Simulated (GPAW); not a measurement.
Runs of GPAW 26.7.0 on WC (Qusongite). The structure is hexagonal, space group P-6m2 (No. 187). Conventional cell: a = 2.907 Å, b = 2.907 Å, c = 2.837 Å, α = 90.00°, β = 90.00°, γ = 120.00°. W (site symmetry -6m2) has 6 C at 2.20 Å as nearest neighbours. C (site symmetry -6m2) has 6 W at 2.20 Å as nearest neighbours. 

```csv
task,level,potentials or basis,spin,cell,eigensolver,optimizer,fmax,max steps,target pressure,gap on the mesh (eV),pressure (GPa),V0 of scaled cells (Å³/atom),relaxed volume (Å³/atom),B0 (GPa)
relaxation of cell and atoms,revTPSS+D3,"GPAW PAW data sets (gpaw-data 1.2.1), pw",off,relaxed to 5 GPa,davidson,FIRE,0.02 eV/Å,40,5 GPa,none,5.0,-,-,-
equation of state,PBE,"PAW data sets generated in the run's folder for this functional, pw",off,as given,-,-,-,-,-,-,-,10.53,-,389
band structure,LDA,"JTH PAW 2.0, LDA, pw",off,as given,-,-,-,-,-,-,-9.6,-,-,-
band structure,PBE,"GPAW PAW data sets (gpaw-data 1.2.1), pw","SOC, no magnetisation",as given,-,-,-,-,-,-,5.7,-,-,-
equation of state,optPBE-vdW,"GPAW PAW data sets (gpaw-data 1.2.1), pw",off,as given,-,-,-,-,-,-,-,(a),-,370
band structure,LDA,"the program's PAW data sets (release 1.2.1) made for this functional, pw","SOC, no magnetisation",as given,-,-,-,-,-,-,-11.2,-,-,-
relaxation of cell and atoms,TASK,"GPAW PAW data sets (gpaw-data 1.2.1), pw",off,relaxed,-,BFGS,0.02 eV/Å,40,-,none,0.0,-,(b),-
relaxation of cell and atoms,PBEsol+D4,"PAW data sets generated in the run's folder for this functional, pw",off,relaxed,-,BFGS,0.02 eV/Å,40,-,none,0.0,-,10.18,-
```

Alike in all rows: k mesh 7 × 7 × 7; cutoff (eV) 800; smearing fermi-dirac 0.05 eV.

Q: Estimate the missing entries.

A: (a) 10.72; (b) 10.56.

Caveats: the real-space grid changes only in steps as the cell moves (some runs); the PAW data sets were made with another functional, which shifts forces and pressure a little (some runs); pairwise dispersion overbinds metals, which lowers pressure and volume (some runs); the cell was scaled at fixed shape and fractional positions, which overstates the stiffness of a crystal with free parameters, most of all of layers and chains (some runs); spin-orbit coupling was added after a scalar SCF, so levels and gaps hold it while energy, forces, pressure and moments don't (some runs); this program's spin-orbit splittings come out too wide for heavy elements (some runs); the program truncates these outside data sets (some runs).

A k mesh can miss the band edges, and rows without SOC leave out spin-orbit coupling on W.

A gap of «none» marks a metal or a gap under the smearing width.

Wall times with 2 atoms in the input: LDA band structure (2 runs), 16 to 28 s each; PBE band structure, 28 s; PBEsol+D4 cell relaxation, 70 s; optPBE-vdW equation of state, 75 s; PBE equation of state, 77 s; TASK cell relaxation, 3.6 min; revTPSS+D3 cell relaxation, 11 min. They ran on one thread of AMD EPYC 7R43 (Zen 3) or Arm Neoverse V1. This isn't a like-for-like benchmark. The hosts were shared, so the times are rough.
